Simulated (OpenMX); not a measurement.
# W (Im-3m) in OpenMX: equation of state, part 2 of 2

OpenMX 3.8.5.

## 4. Single point, PBE, 15.21 Å³/atom (volume scaled by 0.96)

The input, W.dat:

```
System.CurrrentDirectory             ./
System.Name                          W
DATA.PATH                            ./DFT_DATA13
level.of.stdout                      1
level.of.fileout                     0
Species.Number                       1
<Definition.of.Atomic.Species
  W   W7.0-s3p2d2f1          W_PBE13
Definition.of.Atomic.Species>

Atoms.Number                         1
Atoms.SpeciesAndCoordinates.Unit     FRAC
<Atoms.SpeciesAndCoordinates
    1  W     0.0000000000    0.0000000000    0.0000000000   6.000  6.000
Atoms.SpeciesAndCoordinates>

Atoms.UnitVectors.Unit               Ang
<Atoms.UnitVectors
    -1.5609593379    1.5609593379    1.5609593379
     1.5609593379   -1.5609593379    1.5609593379
     1.5609593379    1.5609593379   -1.5609593379
Atoms.UnitVectors>

scf.XcType                           GGA-PBE
scf.SpinPolarization                 off
scf.ElectronicTemperature            580.226
scf.maxIter                          100
scf.EigenvalueSolver                 band
scf.Kgrid                            13 13 13
scf.Mixing.Type                      rmm-diisk
scf.Init.Mixing.Weight               0.05
scf.Min.Mixing.Weight                0.001
scf.Max.Mixing.Weight                0.3
scf.Mixing.History                   25
scf.Mixing.StartPulay                8
scf.criterion                        1.0e-8
MD.Type                              nomd
scf.Ngrid                            27 27 27
scf.energycutoff                     400.0
```

Potentials or basis: OpenMX 2013 PBE set, W7.0-s3p2d2f1, fixed grid of 27 × 27 × 27 points.

The run is started by

```console
openmx W.dat -nt 1 > W.std
```

W.out:

```text
Required cutoff energy (Ryd) for 3D-grids = 413.4437
      Used cutoff energy (Ryd) for 3D-grids = 413.4437, 413.4437, 413.4437
  Num. of grids of a-, b-, and c-axes = 27, 27, 27

  Num.Grid1.    27
  Num.Grid2.    27
  Num.Grid3.    27

  Cell_Volume =    102.667093870070 (Bohr^3)
  GridVol     =      0.005216028749 (Bohr^3)
  Cell vectors (bohr) of the grid cell (gtv)
    gtv_a = -0.109251312146,  0.109251312146,  0.109251312146
    gtv_b =  0.109251312146, -0.109251312146,  0.109251312146
    gtv_c =  0.109251312146,  0.109251312146, -0.109251312146
    |gtv_a| =  0.189228823431
    |gtv_b| =  0.189228823431
    |gtv_c| =  0.189228823431

***********************************************************

***********************************************************
                  SCF history at MD= 1
***********************************************************

   SCF=   1  NormRD=  1.000000000000  Uele= -11.572804198115
   SCF=   2  NormRD=  0.599054581189  Uele= -11.595367064979
   SCF=   3  NormRD=  0.539971245472  Uele= -11.626243597026
   SCF=   4  NormRD=  0.338313479198  Uele= -11.731650004645
   SCF=   5  NormRD=  0.217601364781  Uele= -11.791120560189
   SCF=   6  NormRD=  0.143525228285  Uele= -11.824562504272
   SCF=   7  NormRD=  0.096685318878  Uele= -11.843343459419
   SCF=   8  NormRD=  0.066174550305  Uele= -11.853895076938
   SCF=   9  NormRD=  0.003973306917  Uele= -11.868124154325
   SCF=  10  NormRD=  0.000121870169  Uele= -11.867675168401
   SCF=  11  NormRD=  0.000004373308  Uele= -11.867682514214
   SCF=  12  NormRD=  0.000000652507  Uele= -11.867680023130
   SCF=  13  NormRD=  0.000000186086  Uele= -11.867680230595
   SCF=  14  NormRD=  0.000000079317  Uele= -11.867680283999
   SCF=  15  NormRD=  0.000000009041  Uele= -11.867680319753
   SCF=  16  NormRD=  0.000000000121  Uele= -11.867680324413

***********************************************************
        Total energy (Hartree) at MD = 1
***********************************************************

  Uele.        -11.867680324413

  Ukin.         17.964464230992
  UH0.        -860.563576567022
[... 101 lines left out ...]
   12    0.29155003362250   0.29155003362250
   13    1.02144733623585   1.02144733623585
   14    1.02163252773005   1.02163252773005
   [... 12 higher levels ...]

***********************************************************
                   Mulliken populations
***********************************************************

  Total spin moment (muB)   0.000000000

                    Up spin      Down spin     Sum           Diff
      1    W      6.000000000  6.000000000  12.000000000   0.000000000

 Sum of MulP: up   =     6.00000 down          =     6.00000
              total=    12.00000 ideal(neutral)=    12.00000

  Decomposed Mulliken populations

    1    W          Up spin      Down spin     Sum           Diff
            multiple
  s           0    0.317253451  0.317253451   0.634506903   0.000000000
   sum over m      0.317253451  0.317253451   0.634506903   0.000000000
  s           1    0.004783002  0.004783002   0.009566004   0.000000000
   sum over m      0.004783002  0.004783002   0.009566004   0.000000000
  s           2   -0.000352485 -0.000352485  -0.000704970   0.000000000
   sum over m     -0.000352485 -0.000352485  -0.000704970   0.000000000
   sum over m+mul  0.321683968  0.321683968   0.643367936   0.000000000
  px          0    0.991726863  0.991726863   1.983453725   0.000000000
  py          0    0.991726863  0.991726863   1.983453727   0.000000000
  pz          0    0.991726838  0.991726838   1.983453677   0.000000000
   sum over m      2.975180564  2.975180564   5.950361129   0.000000000
  px          1    0.132975474  0.132975474   0.265950947   0.000000000
  py          1    0.132975479  0.132975479   0.265950958   0.000000000
  pz          1    0.132975530  0.132975530   0.265951061   0.000000000
   sum over m      0.398926483  0.398926483   0.797852967   0.000000000
   sum over m+mul  3.374107048  3.374107048   6.748214095   0.000000000
  d3z^2-r^2   0    0.374940862  0.374940862   0.749881725   0.000000000
  dx^2-y^2    0    0.374940877  0.374940877   0.749881754   0.000000000
  dxy         0    0.503666488  0.503666488   1.007332975   0.000000000
  dxz         0    0.503666441  0.503666441   1.007332882   0.000000000
  dyz         0    0.503666452  0.503666452   1.007332904   0.000000000
   sum over m      2.260881120  2.260881120   4.521762239   0.000000000
  d3z^2-r^2   1   -0.034485689 -0.034485689  -0.068971378   0.000000000
  dx^2-y^2    1   -0.034485662 -0.034485662  -0.068971324   0.000000000
  dxy         1   -0.021999009 -0.021999009  -0.043998017   0.000000000
  dxz         1   -0.021999033 -0.021999033  -0.043998065   0.000000000
  dyz         1   -0.021999022 -0.021999022  -0.043998045   0.000000000
   sum over m     -0.134968415 -0.134968415  -0.269936829   0.000000000
   sum over m+mul  2.125912705  2.125912705   4.251825410   0.000000000
  f5z^2-3r^2  0    0.017199215  0.017199215   0.034398430   0.000000000
  f5xz^2-xr^2 0    0.030812290  0.030812290   0.061624579   0.000000000
  f5yz^2-yr^2 0    0.030812304  0.030812304   0.061624608   0.000000000
  fzx^2-zy^2  0    0.038980165  0.038980165   0.077960330   0.000000000
  fxyz        0    0.009758165  0.009758165   0.019516330   0.000000000
  fx^3-3*xy^2 0    0.025367068  0.025367068   0.050734136   0.000000000
  f3yx^2-y^3  0    0.025367072  0.025367072   0.050734144   0.000000000
   sum over m      0.178296279  0.178296279   0.356592558   0.000000000
   sum over m+mul  0.178296279  0.178296279   0.356592558   0.000000000

***********************************************************
       xyz-coordinates (Ang) and forces (Hartree/Bohr)
***********************************************************

<coordinates.forces
  1
    1     W     0.00000   0.00000   0.00000  -0.000000000000 -0.000000000000  0.000000000000
coordinates.forces>

***********************************************************
       Fractional coordinates of the final structure
***********************************************************

     1      W     0.00000000000000   0.00000000000000   0.00000000000000
```

W.std:

```text
*******************************************************
 Welcome to OpenMX   Ver. 3.8.5
 Copyright (C), 2002-2014, T. Ozaki
 OpenMX comes with ABSOLUTELY NO WARRANTY.
 This is free software, and you are welcome to
 redistribute it under the constitution of the GNU-GPL.
*******************************************************
[... 190 lines left out ...]
  Uzs   =       0.000000000000
  Uzo   =       0.000000000000
  Uef   =       0.000000000000
  UvdW  =       0.000000000000
  Utot  =     -53.934152927198

*******************************************************
             MD or geometry opt. at MD = 1
*******************************************************

outputting data on grids to files...

The calculation was normally finished.
```

Hardware: 1 thread of Arm Neoverse V2, shared host.

What came out:

* Free energy: -1467.6250 eV
* Band gap on the k mesh: none (metal or under the smearing width)

Caveat: the basis of atomic orbitals isn't converged, which shifts pressures, moduli and gaps.

## 5. Single point, PBE, 16.48 Å³/atom (volume scaled by 1.04)

W.dat, as its differences from that of step 4:

```diff
@@ -18,5 +18,5 @@
 <Atoms.UnitVectors
-    -1.5609593379    1.5609593379    1.5609593379
-     1.5609593379   -1.5609593379    1.5609593379
-     1.5609593379    1.5609593379   -1.5609593379
+    -1.6031677168    1.6031677168    1.6031677168
+     1.6031677168   -1.6031677168    1.6031677168
+     1.6031677168    1.6031677168   -1.6031677168
 Atoms.UnitVectors>
```

The run is started by

```console
openmx W.dat -nt 1 > W.std
```

Results (log left out):

| Property | Result |
| --- | --- |
| Free energy | -1467.6779 eV |
| Band gap on the k mesh | none (metal or under the smearing width) |

Caveat: the basis of atomic orbitals isn't converged, which shifts pressures, moduli and gaps.

## 6. Single point, PBE, 14.90 Å³/atom (volume scaled by 0.94)

W.dat, as its differences from that of step 5:

```diff
@@ -18,5 +18,5 @@
 <Atoms.UnitVectors
-    -1.6031677168    1.6031677168    1.6031677168
-     1.6031677168   -1.6031677168    1.6031677168
-     1.6031677168    1.6031677168   -1.6031677168
+    -1.5500431812    1.5500431812    1.5500431812
+     1.5500431812   -1.5500431812    1.5500431812
+     1.5500431812    1.5500431812   -1.5500431812
 Atoms.UnitVectors>
```

Potentials or basis: OpenMX 2013 PBE set, W7.0-s3p2d2f1, fixed grid of 27 × 27 × 27 points.

The run is started by

```console
openmx W.dat -nt 1 > W.std
```

Results (log left out):

| Quantity | Value |
| --- | --- |
| Free energy | -1467.5751 eV |
| Band gap on the k mesh | none (metal or under the smearing width) |

Caveat: the basis of atomic orbitals isn't converged, which shifts pressures, moduli and gaps.

## 7. Single point, PBE, 16.80 Å³/atom (volume scaled by 1.06)

W.dat, as its differences from that of step 6:

```diff
@@ -18,5 +18,5 @@
 <Atoms.UnitVectors
-    -1.5500431812    1.5500431812    1.5500431812
-     1.5500431812   -1.5500431812    1.5500431812
-     1.5500431812    1.5500431812   -1.5500431812
+    -1.6133792515    1.6133792515    1.6133792515
+     1.6133792515   -1.6133792515    1.6133792515
+     1.6133792515    1.6133792515   -1.6133792515
 Atoms.UnitVectors>
```

The run is started by

```console
openmx W.dat -nt 1 > W.std
```

Results (log left out):

```yaml
Free_energy: -1467.6613 eV
Band_gap_on_the_k_mesh: none (metal or under the smearing width)
```

Caveat: the basis of atomic orbitals isn't converged, which shifts pressures, moduli and gaps.

## 8. Equation of state, PBE

Potentials or basis: OpenMX 2013 PBE set, W7.0-s3p2d2f1, fixed grid of 27 × 27 × 27 points.

No new run: the results of the series are fitted here.

What came out:

```yaml
Equilibrium_volume: 16.16 Å³/atom
Bulk_modulus: 307 GPa
Pressure_derivative_of_the_bulk_modulus: 4.3
```

Energy against volume, from the lowest point:
```tsv
volume (Å³/atom)	energy (meV/atom)
14.897	108.83
15.214	58.87
15.531	24.99
15.848	5.81
16.165	0.00
16.482	5.98
16.798	22.63
```

Caveat: volumes in these bases differ from converged ones by about 1 %, for some elements by several; the basis of atomic orbitals isn't converged, which shifts pressures, moduli and gaps. Spin-orbit coupling is left out, which matters for the levels of W.
